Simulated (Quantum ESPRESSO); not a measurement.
A run of Quantum ESPRESSO 7.5 is set up as follows.

run.py

```python
import numpy as np
from ase.calculators.espresso import Espresso, EspressoProfile
import spglib
from ase import Atoms
from ase.io import read

atoms = read('Bi2O3.cif')
cell, pos, num = spglib.standardize_cell((atoms.cell[:], atoms.get_scaled_positions(), atoms.numbers), to_primitive=True, symprec=1e-4)
atoms = Atoms(numbers=num, cell=cell, scaled_positions=pos, pbc=True)

input_data = {
    'control': {'calculation': 'scf', 'prefix': 'pwscf', 'outdir': './tmp', 'tprnfor': True, 'tstress': True, 'disk_io': 'nowf'},
    'system': {'ecutwfc': 55.0, 'ecutrho': 440.0, 'nbnd': 33, 'occupations': 'smearing', 'smearing': 'fd', 'degauss': 0.00367493},
    'electrons': {'conv_thr': 1e-09, 'electron_maxstep': 120, 'mixing_beta': 0.5},
}
pseudopotentials = {'O': 'O.pbe-n-kjpaw_psl.0.1.UPF', 'Bi': 'Bi_pbe_v1.uspp.F.UPF'}
profile = EspressoProfile(command='pw.x', pseudo_dir='pseudo')
dft = Espresso(profile=profile, input_data=input_data, pseudopotentials=pseudopotentials, kpts=(8, 8, 5), koffset=(0, 0, 0))
atoms.calc = dft

print(f'energy {atoms.get_potential_energy():.8f} eV')
print('forces (eV/A)')
print(np.round(atoms.get_forces(), 6))
print('stress (eV/A^3, Voigt)')
print(np.round(atoms.get_stress(), 8))
print(f'Fermi level {dft.get_fermi_level():.4f} eV')
```

Contents of Bi2O3.cif:

```cif
data_Bi2O3
_cell_length_a 3.85352317
_cell_length_b 3.85352317
_cell_length_c 5.92725986
_cell_angle_alpha 90.00000000
_cell_angle_beta 90.00000000
_cell_angle_gamma 120.00000000
_space_group_name_H-M_alt 'P-3m1'
_space_group_name_Hall '-P 3 2"'
_space_group_IT_number 164
loop_
_space_group_symop_operation_xyz
'x,y,z'
'-x,-y,-z'
'-y,x-y,z'
'y,-x+y,-z'
'-x+y,-x,z'
'x-y,x,-z'
'y,x,-z'
'-y,-x,z'
'x-y,-y,-z'
'-x+y,y,z'
'-x,-x+y,-z'
'x,x-y,z'
loop_
_atom_site_label
_atom_site_type_symbol
_atom_site_symmetry_multiplicity
_atom_site_Wyckoff_symbol
_atom_site_fract_x
_atom_site_fract_y
_atom_site_fract_z
_atom_site_occupancy
Bi1 Bi 2 d 0.3333333333 0.6666666667 0.2435176500 1
O1 O 1 a 0.0000000000 0.0000000000 0.0000000000 1
O2 O 2 d 0.3333333333 0.6666666667 0.6315187100 1
```

Potentials or basis: SSSP 1.3 efficiency PBE.

Run with:

```bash
$ OMP_NUM_THREADS=1 python run.py
```

Task: What does it give for the largest force?

Result: 0.189 eV/Å.

Task: What does it give for the band gap on the k mesh?

Result: 1.32 eV, indirect (least direct gap 1.75 eV).

Task: Estimate the pressure.

Result: 4.4 GPa.

Forces on the atoms (eV/Å):
```
Bi   0.000  0.000 -0.189
Bi   0.000  0.000  0.189
O    0.000  0.000  0.000
O    0.000  0.000  0.047
O    0.000  0.000 -0.047
```

Caveat: spin-orbit coupling is left out, which as a rule narrows the gap of such compounds by several tenths of an eV; an odd mesh through Γ misses points on the zone boundary, where band edges often lie. As with any semilocal functional, this PBE gap is likely too small.

The PBE single point behind this (5 atoms in its input) took 1.7 min of wall time on one thread of Arm Neoverse V1. The host was shared with other jobs.
